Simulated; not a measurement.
Runs of the program on BeS. The structure is cubic, space group F-43m (No. 216). Conventional cell: a = 4.850 Å, b = 4.850 Å, c = 4.850 Å, α = 90.00°, β = 90.00°, γ = 90.00°. S (site symmetry -43m) is surrounded by 4 Be at 2.10 Å. Around Be (site symmetry -43m) lie 4 S at 2.10 Å.

```tsv
task	level	cutoff (eV)	basis error allowed	gap on the mesh (eV)	pressure (GPa)	V0 of scaled cells (Å³/atom)	B0 (GPa)
band structure	LDA	226	0.001 eV/atom	3.00	(a)	-	-
single point	PBEsol	225	0.001 eV/atom	3.02	-0.8	-	-
band structure	PBEsol	225	0.001 eV/atom	3.02	-0.8	-	-
band structure	r2SCAN	225	0.001 eV/atom	3.66	(b)	-	-
equation of state	LDA	-	0.001 eV/atom	-	-	13.79	(c)
equation of state	PBEsol	-	0.0005 eV/atom	-	-	14.15	97
equation of state	r2SCAN	-	0.001 eV/atom	-	-	14.43	97
```

Alike in all rows: potentials or basis all-electron LAPW, scalar-relativistic; no spin polarisation; cell as given; k mesh 9 × 9 × 9; smearing fermi-dirac 0.05 eV.

**Question.** Estimate the missing entries.

**Answer.** (a) -3.2; (b) 1.2; (c) 102.

Caveats: the mesh misses the band edges, which the band path finds closer together (some runs); an odd mesh through Γ misses points on the zone boundary, where band edges often lie (some runs).

Timing: 7 timed runs behind this (inputs of 2 atoms) needed 5.5 to 91 s of wall time each (median 8.2 s), on one thread of Arm Neoverse V1 or Intel Xeon at 2.5 GHz (Skylake/Cascade Lake). Among them: PBEsol single point, 5.5 s; r2SCAN equation of state, 91 s. This isn't a like-for-like benchmark. The hosts were shared, so the times are rough. The program was a development build.
